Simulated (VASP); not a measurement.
A calculation with VASP 6.6.1 of YAu (native input, structure from a POSCAR):

The input INCAR:

```
SYSTEM = YAu
PREC = Accurate ; ENCUT = 520
EDIFF = 1E-6 ; ISMEAR = 0
SIGMA = 0.02 ; LREAL = .FALSE.
LASPH = .TRUE. ; NELM = 80
ALGO = Normal ; ISIF = 2
LWAVE = .FALSE. ; LCHARG = .TRUE.
GGA = PS ; LELF = .TRUE.
LVHAR = .TRUE. ; NBANDS = 18
```

File KPOINTS:

```
Automatic mesh
0
G
  8 8 8
  0 0 0
```

The input POSCAR:

```
YAu
3.559
    1.000000000000      0.000000000000      0.000000000000
    0.000000000000      1.000000000000      0.000000000000
    0.000000000000      0.000000000000      1.000000000000
Au Y
1 1
Direct
    0.0000000000      0.0000000000      0.0000000000
    0.5000000000      0.5000000000      0.5000000000
```

Potentials or basis: VASP PAW PBE potentials, release 54 (Au, Y_sv).

Launch:

```console
$ cat potpaw_PBE.54/Au/POTCAR potpaw_PBE.54/Y_sv/POTCAR > POTCAR
$ mpirun -np 1 vasp_std > vasp.out
```

**Question.** Write the same calculation in another form: ASE script, structure from a POSCAR.

**Answer.** As run:

run.py

```python
from ase.calculators.vasp import Vasp
from ase.dft.bandgap import bandgap
from ase.io import read

atoms = read('POSCAR')
calc = Vasp(
    directory='calc',
    xc='pbesol',
    pp='PBE',
    setups='recommended',
    pp_version='54',
    prec='Accurate',
    encut=520,
    ediff=1e-06,
    ismear=0,
    sigma=0.02,
    lreal=False,
    lasph=True,
    nelm=60,
    algo='Fast',
    isif=2,
    lwave=False,
    lcharg=False,
    kpts=[8, 8, 8],
    gamma=True,
    nbands=18,
)
atoms.calc = calc

print('energy (eV):', atoms.get_potential_energy())
print('free energy (eV):', atoms.get_potential_energy(force_consistent=True))
print('forces (eV/A):')
print(atoms.get_forces())
print('stress (eV/A^3, Voigt):', atoms.get_stress())
print('Fermi level (eV):', calc.get_fermi_level())
gap, top, bottom = bandgap(calc)
print('band gap (eV):', gap, 'from (spin, k, band)', top, 'to', bottom)
```

File POSCAR:

```
YAu
1.0
    3.5590000000      0.0000000000      0.0000000000
    0.0000000000      3.5590000000      0.0000000000
    0.0000000000      0.0000000000      3.5590000000
Au Y
1 1
Direct
    0.0000000000      0.0000000000      0.0000000000
    0.5000000000      0.5000000000      0.5000000000
```

Potentials or basis: VASP PAW PBE potentials, release 54 (Au, Y_sv).

Launch:

```console
$ python run.py
```

Both were run:

|  | native input, structure from a POSCAR | ASE script, structure from a POSCAR |
| --- | --- | --- |
| Pressure | -1.3 GPa | -1.3 GPa |
| Band gap on the k mesh | none (metal or under the smearing width) | none (metal or under the smearing width) |

Keys that steer only the numerical path or the files written may differ.

Caveat: the PAW data sets were made with another functional, which shifts forces and pressure a little.

Of two timed runs behind this (PBEsol single point; inputs of 2 atoms), the shorter needed 27 s of wall time and the longer 40 s, on one MPI rank of Intel Xeon Platinum 8488C (Sapphire Rapids). The hosts were shared with other jobs.
